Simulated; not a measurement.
# Ti2Pd: stress in a strained cell

Aim: deform Ti2Pd (equal xx and yy strain of -2 %) and compute stress, forces and field gradients with LAPW, PAW and all-electron datasets made for the crystal.

Method: DFT PBEsol, scalar-relativistic.

## 1. Starting point

Symmetry: I4/mmm, No. 139, tetragonal system. The conventional cell has a = 3.090 Å, b = 3.090 Å, c = 10.054 Å, α = 90.00°, β = 90.00°, γ = 90.00°. Ti (site symmetry 4mm) has 4 Pd at 2.71 Å and 9 Ti at 2.84 to 3.22 Å as nearest neighbours. Pd (site symmetry 4/mmm) is surrounded by 8 Ti at 2.71 Å and 4 Pd at 3.09 Å.

As a file:

```
Ti Pd
1.0
    -1.54500    1.54500    5.02700
     1.54500   -1.54500    5.02700
     1.54500    1.54500   -5.02700
Ti Pd
2 1
Cartesian
  0.0000 0.0000 3.4184
  0.0000 0.0000 6.6356
  0.0000 0.0000 0.0000
```

Atoms are numbered in the order of the input: Ti1, Ti2, Pd3.

## 2. After the deformation

Space group I4/mmm before, I4/mmm after.

## 3. Full-potential LAPW

input.yaml

```yaml
crystal:
  lattice:
    - [-1.5141, 1.5141, 5.027]
    - [1.5141, -1.5141, 5.027]
    - [1.5141, 1.5141, -5.027]
  atoms:
    - { symbol: Ti, position: [0.34, 0.34, 0.0] }
    - { symbol: Ti, position: [0.66, 0.66, 0.0] }
    - { symbol: Pd, position: [0.0, 0.0, 0.0] }
kpoints:
  mp_grid: { grid: [16, 16, 16] }
  band_path:
    path:
      - [0.0, 0.0, 0.0]
      - [0.0, 0.0, 0.5]
      - [0.25, 0.25, 0.25]
      - [0.0, 0.5, 0.0]
      - [0.0, 0.0, 0.0]
      - [0.5, 0.5, -0.5]
      - [0.2726793894, 0.7273206106, -0.2726793894]
      - [-0.2726793894, 0.2726793894, 0.2726793894]
      - [0.0, 0.0, 0.0]
    npoints: 5
scf:
  occupations: { method: fermi_dirac, width: 0.05 }
hamiltonian:
  xc: pbesol
  pseudopotentials: { kind: all_electron, lapw: { basis_error: 0.0005 } }
output:
  forces: true
  stress: true
  eigenvalues: true
```

On the command line:

```sh
$ dft run input.yaml --threads 1 --pin off --max-ram 4096MiB --backend cpu --events-out ev --progress --plain --runs-dir out
```

Log, cut to the lines that bear on the results:

```text
LAPW: plane waves up to 8.701 Å⁻¹, error target 5.0e-4 eV per atom; small_component_spin mean_spin; Ti in spheres of 1.307 Å, 12 of its electrons in bands, Dirac shells []; Pd in spheres of 1.371 Å, 28 of its electrons in bands, Dirac shells []
[...]
Pseudopotentials: kind: all_electron
Pseudopotential: Ti, LAPW, valence charge 12, Koelling and Harmon's equation, gaussian nucleus
Pseudopotential: Pd, LAPW, valence charge 28, Koelling and Harmon's equation, gaussian nucleus
Functional definition: PBEsol
[...]
Crystal: 3 atoms, lattice volume = 46.098 Å³
Basis set: ecut = 288.4306991623414 eV, 525 PW (Γ), FFT grids on a1+a3, a2+a3, a3, exchange–correlation at level 2
Bands: 32, of which v1, the nominal top of the filled ones, is band 26 counted from 1 (25 counted from 0)
Symmetry: 16 space group operations
Space group: I4/mmm (ITA 139), of the structure as read, at distance tolerance 3.6e-5 Å
k-points: 349 of 4096
[...]
SCF iter   1: F=—  HF=-183666.561126 eV  |F-HF|=—  |Δ(HF+E_count)|=         —  Δρ=2.03e-1  dr2=5.89e1  ethr=1.00e-1  ⟨swp⟩=2.1  Hψ=48405  notcnv=0
[...]
the basis was enlarged: its passes take 215.8 KiB over the memory plan, 1 of 1 planned eigensolver slots
[...]
the basis was enlarged: its passes take 279.9 KiB over the memory plan, 1 of 1 planned eigensolver slots
SCF iter  14: F=-183656.997524 eV  HF=-183656.997524 eV  |F-HF|=5.68e-9  |Δ(HF+E_count)|=   1.58e-8  Δρ=7.90e-7  dr2=1.50e-10  ethr=8.72e-11  ⟨swp⟩=2.0  Hψ=34021  notcnv=0
[...]
NSCF: frozen V_eff on 41 k-points
SCF converged after 14 iterations
Free energy (F): -183656.997524 eV
[...]
E sigma→0 (E₀):  -183656.989104 eV
Entropy (-TS):   -0.016839 eV (-5.613 meV/atom)
Fermi energy:    17.707570 eV
[...]
--- Forces (eV/Å), atoms counted from 1 ---
  atom   1  Ti     0.00000000     0.00000000    -0.75602639
  atom   2  Ti    -0.00000000     0.00000000     0.75602639
  atom   3  Pd     0.00000000     0.00000000     0.00000000
[...]
--- Stress (GPa, compression-positive) ---
        4.014598       0.000000       0.000000
        0.000000       4.014598       0.000000
        0.000000       0.000000       1.104884
  P = ⅓ Tr σ = 3.0447 GPa (30.447 kbar)
--- Band table (eV; the first three rows and the last of 349) ---
[...]
```

Run time: 3.3 min. Hardware: 1 thread of Intel Xeon Platinum 8488C (Sapphire Rapids), shared host; peak memory 1.6 GiB.

In short: pressure 3.04 GPa; no gap; largest force 0.756 eV/Å.

## 4. PAW on the default files

input.yaml

```yaml
crystal:
  lattice:
    - [-1.5141, 1.5141, 5.027]
    - [1.5141, -1.5141, 5.027]
    - [1.5141, 1.5141, -5.027]
  atoms:
    - { symbol: Ti, position: [0.34, 0.34, 0.0] }
    - { symbol: Ti, position: [0.66, 0.66, 0.0] }
    - { symbol: Pd, position: [0.0, 0.0, 0.0] }
kpoints:
  mp_grid: { grid: [16, 16, 16] }
scf:
  occupations: { method: fermi_dirac, width: 0.05 }
hamiltonian:
  xc: pbesol
  pseudopotentials: { kind: paw }
output:
  forces: true
  stress: true
  eigenvalues: true
  efg: { contact_densities: true }
```

On the command line:

```sh
$ dft run input.yaml --threads 1 --pin off --max-ram 4096MiB --backend cpu --events-out ev --progress --plain --runs-dir out
```

Log, cut to the lines that bear on the results:

```text
[...]
Pd: output.efg is read without spin–orbit coupling, which moves field gradients at and beside such atoms by some per cent and up to a factor of two; PAW files take it under magnetization.noncollinear and magnetization.spin_orbit
[...]
Pseudopotentials: kind: paw
Pseudopotential: Ti, paw, valence charge 12, recommended cutoff 420 eV (normal)
Pseudopotential: Pd, paw, valence charge 18, recommended cutoff 420 eV (normal)
[... 1 set-up line as earlier in the session ...]
[...]
Crystal: 3 atoms, lattice volume = 46.098 Å³
Basis set: ecut = 420 eV, 885 PW (Γ), FFT grids on a1+a3, a2+a3, a3, exchange–correlation on 48×48×80 points (8 copies of the dense FFT grid, shifted against one another)
Bands: 26, of which v1, the nominal top of the filled ones, is band 21 counted from 1 (20 counted from 0)
[... 1 set-up line as earlier in the session ...]
[...]
  atom   2  Ti     0.00000000     0.00000000     0.75687175
  atom   3  Pd     0.00000000     0.00000000     0.00000000
[...]
--- Stress (GPa, compression-positive) ---
        4.033057       0.000000       0.000000
        0.000000       4.033057       0.000000
        0.000000       0.000000       1.126406
  P = ⅓ Tr σ = 3.0642 GPa (30.642 kbar)
--- PAW observables at the nuclei: V_zz in 10²¹ V/m², potentials from the cell's mean, atoms counted from 1 ---
  atom   1  Ti V_zz =    +1.519249   η = 0.0000   by run symmetry: allowed
            electrostatic potential = -2534.986455 V   contact ρ = 56644.610681 e/Å³
  atom   2  Ti V_zz =    +1.519249   η = 0.0000   by run symmetry: allowed
            electrostatic potential = -2534.986455 V   contact ρ = 56644.610681 e/Å³
  atom   3  Pd V_zz =    -5.218397   η = 0.0000   by run symmetry: allowed
            electrostatic potential = -7250.633015 V   contact ρ = 864393.251833 e/Å³
--- Band table (eV; the first three rows and the last of 349) ---
[... band rows left out ...]
[...]
```

It took 15 s on 1 thread of Intel Xeon Platinum 8488C (Sapphire Rapids), shared host; peak memory 0.66 GiB.

In short: pressure 3.06 GPa; no gap; largest force 0.757 eV/Å; Vzz Ti1 1.52 (η = 0.00), Pd3 -5.22 (η = 0.00) (10²¹ V/m²).

## 5. Datasets made for this crystal

input.yaml, as its differences from that of step 4:

```diff
@@ -15,3 +15,3 @@
   xc: pbesol
-  pseudopotentials: { kind: paw }
+  pseudopotentials: { kind: all_electron, datasets: crystal }
 output:
```

On the command line:

```sh
$ dft run input.yaml --threads 1 --pin off --max-ram 4096MiB --backend cpu --events-out ev --progress --plain --runs-dir out
```

Log, cut to the lines that bear on the results:

```text
[...]
band count auto-derived: 19 (N_el = 18.0; filled up to band 9; 13 by the electrons, moments and atoms)
Pd: output.efg is read without spin–orbit coupling, which moves field gradients at and beside such atoms by some per cent and up to a factor of two; PAW files take it under magnetization.noncollinear and magnetization.spin_orbit
[...]
[... 1 set-up line as earlier in the session ...]
Pseudopotential: Ti, paw, valence charge 12, recommended cutoff 300 eV (normal), Koelling and Harmon's equation, gaussian nucleus
Pseudopotential: Pd, paw, valence charge 18, recommended cutoff 300 eV (normal), Koelling and Harmon's equation, gaussian nucleus
[... 1 set-up line as earlier in the session ...]
[...]
Crystal: 3 atoms, lattice volume = 46.098 Å³
Basis set: ecut = 300 eV, 547 PW (Γ), FFT grids on a1+a3, a2+a3, a3, exchange–correlation on 36×36×64 points (8 copies of the dense FFT grid, shifted against one another)
[...]
        0.000000       4.016859       0.000000
        0.000000       0.000000       1.107536
  P = ⅓ Tr σ = 3.0471 GPa (30.471 kbar)
  It holds what live shells' own plane waves past their cutoff add
--- PAW observables at the nuclei: V_zz in 10²¹ V/m², potentials from the cell's mean, atoms counted from 1 ---
  atom   1  Ti V_zz =    +1.503269   η = 0.0000   by run symmetry: allowed
            electrostatic potential = -2533.528395 V   contact ρ = 56691.535087 e/Å³
  atom   2  Ti V_zz =    +1.503269   η = 0.0000   by run symmetry: allowed
            electrostatic potential = -2533.528395 V   contact ρ = 56691.535087 e/Å³
  atom   3  Pd V_zz =    -5.183661   η = 0.0000   by run symmetry: allowed
            electrostatic potential = -7248.834333 V   contact ρ = 864395.245797 e/Å³
--- Band table (eV; the first three rows and the last of 349) ---
  k-point 0: bands = ["10.4782", "12.4697", "12.6472", "14.3345", "14.3345", "14.7929", "14.9403", "16.1602", "18.5762", "18.7605", "19.0262", "19.0262", "19.6887", "19.6887", "19.9067", "20.1876", "20.6030"]
[...]
```

It took 61 s on 1 thread of Intel Xeon Platinum 8488C (Sapphire Rapids), shared host; peak memory 1.3 GiB.

Read from it: pressure 3.05 GPa; no gap; largest force 0.756 eV/Å; Vzz Ti1 1.50 (η = 0.00), Pd3 -5.18 (η = 0.00) (10²¹ V/m²).

## 6. Side by side

Stress (GPa, compression positive):

| method | xx | yy | zz | yz | xz | xy |
| --- | --- | --- | --- | --- | --- | --- |
| LAPW | 4.01 | 4.01 | 1.10 | 0.00 | 0.00 | 0.00 |
| PAW | 4.03 | 4.03 | 1.13 | 0.00 | 0.00 | 0.00 |
| crystal datasets | 4.02 | 4.02 | 1.11 | 0.00 | 0.00 | 0.00 |

Forces (eV/Å):

| atom | LAPW x | LAPW y | LAPW z | PAW x | PAW y | PAW z | crystal datasets x | crystal datasets y | crystal datasets z |
| --- | --- | --- | --- | --- | --- | --- | --- | --- | --- |
| Ti1 | 0.000 | 0.000 | -0.756 | 0.000 | 0.000 | -0.757 | 0.000 | 0.000 | -0.756 |
| Ti2 | 0.000 | 0.000 | 0.756 | 0.000 | 0.000 | 0.757 | 0.000 | 0.000 | 0.756 |
| Pd3 | 0.000 | 0.000 | 0.000 | 0.000 | 0.000 | 0.000 | 0.000 | 0.000 | 0.000 |

| method | pressure (GPa) | largest force (eV/Å) | Vzz Ti1 (10²¹ V/m²) | Vzz Pd3 (10²¹ V/m²) | SCF cycles, all passes |
| --- | --- | --- | --- | --- | --- |
| LAPW | 3.04 | 0.756 | – | – | 14 |
| PAW | 3.06 | 0.757 | 1.52 | -5.22 | 7 |
| crystal datasets | 3.05 | 0.756 | 1.50 | -5.18 | 11 |

## 7. Results

| quantity | value |
| --- | --- |
| pressure | LAPW 3.04, PAW 3.06, crystal datasets 3.05 GPa |
| largest shear or deviatoric stress (LAPW) | 1.94 GPa |

The largest part of the stress beyond the pressure is 1.94 GPa in size, in the zz component; the atoms are carried along and not relaxed. No run of the undeformed cell stands beside it, so the pressure holds what the given cell had before the change. PAW: stress within 0.02 GPa of LAPW, forces within 1 meV/Å. Crystal datasets: stress within 0.01 GPa of LAPW, forces within 1 meV/Å.
